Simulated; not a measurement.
# ZnNi: single point with PBE

Crystal: ZnNi.

```
CELL_PARAMETERS angstrom
2.90830 0.00000 0.00000
0.00000 2.90830 0.00000
0.00000 0.00000 2.90830
ATOMIC_POSITIONS crystal
Zn 0.50000 0.50000 0.50000
Ni 0.00000 0.00000 0.00000
```

```yaml
Program: an electronic-structure code
Task: single point
Functional: PBE
Potentials_or_basis: built-in PAW
Cutoff: "420 eV (not typed: the program's choice for these potentials)"
k_mesh: 9 × 9 × 9
Occupations: fermi-dirac, width 0.05 eV
Spin: collinear spin, ferromagnetic start
Starting_moments: "[0.0, 2.5] μB"
```

* Pressure: -2.4 GPa
* Band gap on the k mesh: none (metal or under the smearing width)
* Net moment: 0.07 μB per cell
* Absolute moment: 0.07 μB per cell
* Site moments: Zn -0.00; Ni +0.07 μB

Levels at points of the mesh, in eV from the Fermi level:
Spin up:
| k point | band 12 | band 13 | band 14 | band 15 | band 16 | band 17 | band 18 | band 19 |
| --- | --- | --- | --- | --- | --- | --- | --- | --- |
| (0.00, 0.00, 0.00) | -2.16 | -0.92 | -0.92 | -0.92 | 7.08 | 7.08 | 7.08 | 12.41 |
Spin down:
```
           k point  band 12  band 13  band 14  band 15  band 16  band 17  band 18  band 19
(0.00, 0.00, 0.00)    -2.06    -0.88    -0.88    -0.88     7.08     7.08     7.08    12.43
```

It took 2.4 s on 2 threads of Arm Neoverse V2, on a shared host, peak memory 0.31 GiB.

Caveat: the starting moments weren't kept.
